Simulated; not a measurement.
Geometry optimisation: input, command and trajectory.

```yaml
crystal:
  lattice:
    - [4.3651388459, 0.0, 0.0]
    - [-2.182569423, 3.7803211316, 0.0]
    - [0.0, 0.0, 7.1729011257]
  atoms:
    - { symbol: In, position: [0.6666666667, 0.3333333333, 0.5004906677] }
    - { symbol: In, position: [0.3333333333, 0.6666666667, 0.0004906677] }
    - { symbol: As, position: [0.6666666667, 0.3333333333, 0.8750093323] }
    - { symbol: As, position: [0.3333333333, 0.6666666667, 0.3750093323] }
basis:
  ecutwfc: 420
kpoints:
  mp_grid: { grid: [12, 12, 6] }
hamiltonian:
  xc: lda
scf:
  occupations: { method: gaussian, width: 0.1 }
output:
  forces: true
  stress: true
  eigenvalues: true
relax:
  adjacent_minimum: "off"
  f_tol: 0.005
  max_steps: 50
  cell: { stress_tol: 0.05 }
```

```bash
dft run input.yaml --threads 1 --pin off --max-ram 2560MiB --backend cpu --events-out ev --progress --plain --runs-dir out
```

Level of theory: DFT LDA, scalar-relativistic, plane waves, PAW.

Of 5 frames 5 are shown, positions in Å and forces in eV/Å; the SCF threshold varies from step to step. Steps run on the plane waves of an earlier cell, with a Pulay correction in the pressure. The basis is chosen afresh for the last frame, the zero of the energies, and at times for earlier ones too; energy and pressure step there, also at an unchanged geometry.

```xyz
4
Lattice="4.3651 0.0000 0.0000 -2.1826 3.7803 0.0000 0.0000 0.0000 7.1729" Properties=species:S:1:pos:R:3:forces:R:3 pbc="T T T" step=1 free_energy_over_end_meV_per_atom=29.92 pressure_GPa=-3.94
In    2.1826    1.2601    3.5900    0.0000    0.0000   -0.0106
In    0.0000    2.5202    0.0035    0.0000    0.0000   -0.0106
As    2.1826    1.2601    6.2764    0.0000    0.0000    0.0106
As    0.0000    2.5202    2.6899    0.0000    0.0000    0.0106
4
Lattice="4.1873 0.0000 0.0000 -2.0936 3.6263 0.0000 0.0000 0.0000 6.8756" Properties=species:S:1:pos:R:3:forces:R:3 pbc="T T T" step=2 free_energy_over_end_meV_per_atom=10.93 pressure_GPa=3.10
In    2.0936    1.2088    3.4413    0.0000    0.0000    0.0100
In    0.0000    2.4175    0.0036    0.0000    0.0000    0.0100
As    2.0936    1.2088    6.0160    0.0000    0.0000   -0.0100
As    0.0000    2.4175    2.5782    0.0000    0.0000   -0.0100
4
Lattice="4.2597 0.0000 0.0000 -2.1299 3.6890 0.0000 0.0000 0.0000 7.0076" Properties=species:S:1:pos:R:3:forces:R:3 pbc="T T T" step=3 free_energy_over_end_meV_per_atom=-0.04 pressure_GPa=-0.42
In    2.1299    1.2297    3.5085    0.0000    0.0000   -0.0026
In    0.0000    2.4594    0.0047    0.0000    0.0000   -0.0026
As    2.1299    1.2297    6.1304    0.0000    0.0000    0.0026
As    0.0000    2.4594    2.6267    0.0000    0.0000    0.0026
4
Lattice="4.2512 0.0000 0.0000 -2.1256 3.6816 0.0000 0.0000 0.0000 6.9884" Properties=species:S:1:pos:R:3:forces:R:3 pbc="T T T" step=4 free_energy_over_end_meV_per_atom=-0.32 pressure_GPa=-0.02
In    2.1256    1.2272    3.4982    0.0000    0.0000    0.0027
In    0.0000    2.4544    0.0040    0.0000    0.0000    0.0027
As    2.1256    1.2272    6.1144    0.0000    0.0000   -0.0027
As    0.0000    2.4544    2.6201    0.0000    0.0000   -0.0027
4
Lattice="4.2512 0.0000 0.0000 -2.1256 3.6816 0.0000 0.0000 0.0000 6.9884" Properties=species:S:1:pos:R:3:forces:R:3 pbc="T T T" step=5 free_energy_over_end_meV_per_atom=0.00 pressure_GPa=-0.02
In    2.1256    1.2272    3.4982    0.0000    0.0000    0.0027
In    0.0000    2.4544    0.0040    0.0000    0.0000    0.0027
As    2.1256    1.2272    6.1144    0.0000    0.0000   -0.0027
As    0.0000    2.4544    2.6201    0.0000    0.0000   -0.0027
```

It took 100 s on 1 thread of Intel(R) Xeon(R) Platinum 8488C (Sapphire Rapids), on a shared host, peak memory 0.57 GiB.